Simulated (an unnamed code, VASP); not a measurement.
**VN2 in VASP and in the unnamed code**

```xyz
6
Lattice="-2.1465 2.1465 2.4569 2.1465 -2.1465 2.4569 2.1465 2.1465 -2.4569" Properties=species:S:1:pos:R:3 pbc="T T T"
V     0.0000    0.0000    1.2284
V     0.0000    0.0000    3.6853
N     2.6362    0.4897    0.0000
N     1.6567    0.4897    2.4569
N    -0.4897    1.6567    2.4569
N     0.4897    1.6567    0.0000
```

Alike in both runs: task single point; functional r2SCAN; k mesh 12 × 12 × 12; occupations gaussian, width 0.1 eV; no spin polarisation.

```csv
,VASP,unnamed code
version,VASP 6.6.1,unnamed code
potentials or method,"VASP PAW PBE potentials, release 64 (V_sv, N)","scalar-relativistic, plane waves, PAW"
plane-wave cutoff (eV),520,500
valence electrons in the cell,46,46
```

```tsv
	VASP	unnamed code	unnamed code less VASP
gap on the k mesh at the Fermi level (eV)	none	none	-
pressure (GPa)	1.5	0.0	-1.52
largest component of the traceless stress (GPa)	0.31	0.03	-0.281
rms of the force components (eV/Å)	0.036	0.000	-0.0359
```

Atom by atom the forces differ by 0.036 eV/Å (rms over components). A gap of «none» marks a metal or a gap that the smearing closes. The functional is the same, so the differences come from potentials, cutoffs and numerics.

Caveats: the PAW data sets were made with another functional, which shifts forces and pressure a little (VASP); the run has no spin polarisation.

Cost of the runs:

- unnamed code: 130 s of wall time on 1 thread of an Arm Neoverse V1, started by `dft run input.yaml --threads 1 --pin off --max-ram 2560MiB --backend cpu --events-out ev --progress --plain --runs-dir out`.

Each run was timed once on a shared host, so it is rough. A run may also have computed things that aren't shown. The unnamed code was a development build. These times show the scale of the cost.
